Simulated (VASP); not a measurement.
PIr2:

```
CELL_PARAMETERS angstrom
0.00000 2.76750 2.76750
2.76750 0.00000 2.76750
2.76750 2.76750 0.00000
ATOMIC_POSITIONS crystal
P 0.00000 0.00000 0.00000
Ir 0.25000 0.25000 0.25000
Ir 0.75000 0.75000 0.75000
```

- Program: VASP 6.6.1
- Task: relaxation of cell and atoms
- Functional: PBE
- Potentials or basis: VASP PAW PBE potentials, release 64 (P, Ir)
- Cutoff: 600 eV
- k mesh: 6 × 6 × 6
- Occupations: gaussian, width 0.1 eV
- Spin: no spin polarisation

At the start: pressure 9.2 GPa; volume 14.13 Å³/atom.

Q: Where does the relaxation end?

A: Over 3 steps the energy falls by 12.3 meV/atom and the volume is 14.59 Å³/atom (+3.2 %); space group Fm-3m (No. 225, to 0.05 Å).

Step by step:
```csv
step,energy change (eV),largest force (eV/Å),pressure (GPa),volume (Å³)
1,0.0000,0.0000,9.22,42.39
2,0.2124,0.0000,-18.94,47.58
3,-0.0369,0.0000,-0.26,43.76
```

Final structure:
```xyz
3
Lattice="0.0000 2.7970 2.7970 2.7970 0.0000 2.7970 2.7970 2.7970 0.0000" Properties=species:S:1:pos:R:3 pbc="T T T"
P     0.0000    0.0000    0.0000
Ir    1.3985    1.3985    1.3985
Ir    4.1954    4.1954    4.1954
```

Timing: the PBE cell relaxation behind this (3 atoms in its input) took 25 s (wall time) on one MPI rank of Intel Xeon 6975P-C (Granite Rapids). Launch command: `mpirun -np 1 vasp_std > vasp.out`. The host was shared, so the time is rough.
